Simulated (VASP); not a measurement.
# Settings for K₂S: band structure

K₂S, Fm-3m (no. 225), 3 atoms in the cell. LAK; PAW potentials K_sv, S (PBE set). VASP 6.6.1.

Wanted: band energies at the path's corners within 0.006 eV; gap on the path within 0.003 eV.

What the run is for: bands; Route: KPOINTS_OPT.

Band energies at the path's corners: the two highest filled and two next bands alone, counted from the valence top.

POSCAR:
```
K2S
1.0
    0.0000000000      3.7069394613      3.7069394613
    3.7069394613      0.0000000000      3.7069394613
    3.7069394613      3.7069394613      0.0000000000
K S
2 1
Direct
    0.2500000000      0.2500000000      0.2500000000
    0.7500000000      0.7500000000      0.7500000000
    0.0000000000      0.0000000000      0.0000000000
```

The series start from Plane-wave cutoff (eV): 300; k-point mesh: 4 × 4 × 4; k points a path segment: 12; Electronic threshold (eV): 1e-6; Precision mode (PREC): Accurate; Aspherical gradient terms in the spheres (LASPH): yes. Each series keeps the choices made before it, and each single choice may use up half of a tolerance.

## Plane-wave cutoff (eV)

| Plane-wave cutoff (eV) | Band energies at the path's corners, largest deviation (eV) | Gap on the path (eV) |
|---|---|---|
| 210 | 0.0373 | 2.6950 |
| 260 | 0.0206 | 2.6900 |
| 300 | 0.0093 | 2.6863 |
| 340 | 0.0040 | 2.6856 |
| 420 | 0.0009 | 2.6842 |
| 520 (reference) | 0.0000 | 2.6839 |

Chosen: 420, the loosest value from which every tighter one stays within half of the tolerance.

## k-point mesh

| k-point mesh | Band energies at the path's corners, largest deviation (eV) | Gap on the path (eV) | Time (s) |
|---|---|---|---|
| 2 × 2 × 2 | 0.1002 | 2.6006 | 219 |
| 3 × 3 × 3 | 0.0053 | 2.6801 | 222 |
| 4 × 4 × 4 | 0.0009 | 2.6842 | 257 |
| 5 × 5 × 5 | 0.0008 | 2.6851 | 300 |
| 7 × 7 × 7 | 0.0008 | 2.6851 | 354 |
| 8 × 8 × 8 (reference) | 0.0000 | 2.6847 | 386 |

Chosen: 4 × 4 × 4.

## k points a path segment

| k points a path segment | Band energies at the path's corners, largest deviation (eV) | Gap on the path (eV) | Time (s) |
|---|---|---|---|
| 5 | 0.0000 | 2.6842 | 165 |
| 8 | 0.0000 | 2.6842 | 223 |
| 12 | 0.0000 | 2.6842 | 257 |
| 20 | 0.0000 | 2.6842 | 345 |
| 32 (reference) | 0.0000 | 2.6842 | 584 |

Chosen: 5.

## Electronic threshold (eV)

| Electronic threshold (eV) | Band energies at the path's corners, largest deviation (eV) | Gap on the path (eV) |
|---|---|---|
| 0.001 | 0.0209 | 2.6662 |
| 0.0001 | 0.0062 | 2.6828 |
| 1e-5 | 0.0017 | 2.6849 |
| 1e-6 | 0.0008 | 2.6842 |
| 1e-7 (reference) | 0.0000 | 2.6844 |

Chosen: 1e-5.

## All choices together

| Input | Band energies at the path's corners, largest deviation (eV) | Gap on the path (eV) |
|---|---|---|
| the program's defaults (naive) | 0.0165 | 2.6853 |
| chosen settings | 0.0018 | 2.6849 |
| reference settings throughout | 0.0000 | 2.6845 |

The tolerance is met.

## The input

INCAR:
```
SYSTEM = K2S
METAGGA  = LAK            ! meta-GGA
ISMEAR   = 0              ! smearing method
SIGMA    = 0.03           ! smearing width, eV
LWAVE    = .FALSE.        ! write WAVECAR
LCHARG   = .FALSE.        ! write CHGCAR
NBANDS   = 25             ! bands
PREC     = Accurate       ! precision mode
LASPH    = .TRUE.         ! aspherical terms in the spheres
LREAL    = .FALSE.        ! projectors in reciprocal space
ALGO     = Normal         ! electronic algorithm
EDIFF    = 1E-5           ! SCF threshold, eV
NELM     = 120            ! most SCF steps
GGA_COMPAT= .FALSE.      
ENCUT    = 420            ! plane-wave cutoff, eV
EFERMI   = MIDGAP       
LMIXTAU  = .TRUE.        
```

KPOINTS:
```
Automatic mesh
0
Gamma
  4 4 4
  0 0 0
```

KPOINTS_OPT:
```
path GXWKGLUWLK,UX
5
line-mode
reciprocal
 0.0000000000  0.0000000000  0.0000000000  G
 0.5000000000  0.0000000000  0.5000000000  X

 0.5000000000  0.0000000000  0.5000000000  X
 0.5000000000  0.2500000000  0.7500000000  W

 0.5000000000  0.2500000000  0.7500000000  W
 0.3750000000  0.3750000000  0.7500000000  K

 0.3750000000  0.3750000000  0.7500000000  K
 0.0000000000  0.0000000000  0.0000000000  G

 0.0000000000  0.0000000000  0.0000000000  G
 0.5000000000  0.5000000000  0.5000000000  L

 0.5000000000  0.5000000000  0.5000000000  L
 0.6250000000  0.2500000000  0.6250000000  U

 0.6250000000  0.2500000000  0.6250000000  U
 0.5000000000  0.2500000000  0.7500000000  W

 0.5000000000  0.2500000000  0.7500000000  W
 0.5000000000  0.5000000000  0.5000000000  L

 0.5000000000  0.5000000000  0.5000000000  L
 0.3750000000  0.3750000000  0.7500000000  K

 0.6250000000  0.2500000000  0.6250000000  U
 0.5000000000  0.0000000000  0.5000000000  X
```

Commands:
```
cat potpaw_PBE.64/K_sv/POTCAR potpaw_PBE.64/S/POTCAR > POTCAR
mpirun -np 1 vasp_std > vasp.out
```

Limits: 5 points a segment give these numbers, but are too few to draw the bands.

The chosen input took VASP 6.6.1 119 s on 1 core (Intel Xeon 6975P-C (Granite Rapids)), a shared host.

## An input that fails: one k point for a small cell

It runs to its end, but against the unchanged starting input it is off by 0.2938 eV in the band energies at the path's corners, 0.2587 eV in the gap on the path.

k mesh: 4 × 4 × 4 becomes 1 × 1 × 1.

Changes against the starting input:
```
- NELM = 120
+ NELM = 92
```
